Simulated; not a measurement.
**BaGaSi under strain**

These are results of DFT PBEsol, scalar-relativistic, plane waves, PAW, not measurements. Run with 420 eV cutoff, 12×12×8 k-mesh, Gaussian smearing of 0.10 eV, no spin polarisation.

The relaxed crystal:

```yaml
crystal:
  lattice:
    - [4.21196, 0.00000, 0.00000]
    - [-2.10598, 3.64766, 0.00000]
    - [0.00000, 0.00000, 5.04322]
  atoms:
    - { symbol: Ba, position: [0.00000, 0.00000, 0.00000] }
    - { symbol: Ga, position: [0.33333, 0.66667, 0.50000] }
    - { symbol: Si, position: [0.66667, 0.33333, 0.50000] }
```

Deformation: shear that moves c along a by the strain times its height over the a-b plane, the cell held and the atoms relaxed, all within the symmetry that the strain leaves. Energies are extrapolated to zero smearing. Stress is positive in compression, on the Cartesian axes of the cell above.

```csv
strain (%),ΔE (meV/atom),a (Å),b (Å),c (Å),σxx (GPa),σyy (GPa),σzz (GPa),σyz (GPa),σxz (GPa),σxy (GPa)
+0.0,0.0,4.212,4.212,5.043,-0.03,-0.03,0.01,0.00,0.00,0.00
+2.0,1.3,4.212,4.212,5.044,-0.03,-0.02,0.06,0.00,-0.84,0.00
+4.0,5.4,4.212,4.212,5.047,-0.01,0.00,0.19,0.00,-1.67,0.00
+6.0,12.1,4.212,4.212,5.052,0.03,0.04,0.42,0.00,-2.49,0.00
+8.0,21.5,4.212,4.212,5.059,0.07,0.09,0.73,0.00,-3.31,0.00
+12.0,48.0,4.212,4.212,5.079,0.21,0.22,1.59,0.00,-4.88,0.00
```

Wall time of the runs with 3 atoms in the input, where recorded: PBEsol single point, 15 s; PBEsol relaxation (5 runs), 85 s to 2 min each. They ran on one thread (processor not recorded). The times give a sense of scale, and aren't a controlled comparison. The program was a development build.
